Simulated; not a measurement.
TiNi: all-electron results

```xyz
4
Lattice="2.7999 0.0000 0.0000 -0.0013 4.1711 0.0000 -0.4519 -0.0091 4.6491" Properties=species:S:1:pos:R:3 pbc="T T T"
Ti    0.8971    1.0382    3.3086
Ti    1.4496    3.1238    1.3404
Ni    2.3688    3.1231    3.8213
Ni   -0.0221    1.0389    0.8278
```

Atom numbers follow the list: Ti1, Ti2, Ni3, Ni4.

The cell is the one relaxed in the Materials Project (mp-1179013), not relaxed further here; entries there can be hypothetical.

Spin polarisation is left out, and whether a magnetic state lies lower isn't shown here.

Levels of theory: DFT, r2SCAN, all-electron LAPW, scalar-relativistic; DFT, r2SCAN, PAW with the program's default frozen-core files, scalar-relativistic.

For LAPW: a Γ-centred 12×8×7 k mesh, Fermi–Dirac smearing of 0.05 eV, basis error target 0.5 meV/atom, no spin polarisation. PAW takes a cutoff of 500 eV at this cell (files made with PBE, cores remade for this functional). The runs share mesh, smearing and spin set-up. Values come from LAPW unless marked.

```
Pressure at this cell                                                                                                  : -3.76 GPa
Band gap                                                                                                               : none: bands cross the Fermi level, a metal
Stress xx, yy, zz (compression positive)                                                                               : -2.50, -4.53, -4.27 GPa
Largest force                                                                                                          : 0.310 eV/Å on Ti1
Density of states at the Fermi level (0.2 eV bin)                                                                      : 3.52 states/eV per cell
Löwdin charges (with 0.74 e of the cell spilling out of the atomic basis, so their sizes and signs hang on that basis) : Ti1 0.12, Ni3 0.25 e
Bader charges (from the PAW run)                                                                                       : Ti1 +1.30, Ni3 -1.30 e
Volume per atom                                                                                                        : 13.57 Å³
```

Timing: of two timed runs behind this (inputs of 4 atoms), the shorter needed 2.7 min of wall time and the longer 7.2 min, on one thread of Arm Neoverse V2. Launch command: `dft run input.yaml --threads 1 --pin off --max-ram 4096MiB --backend cpu --events-out ev --progress --plain --runs-dir out`. The hosts were shared, so the times are rough. The program was a development build.
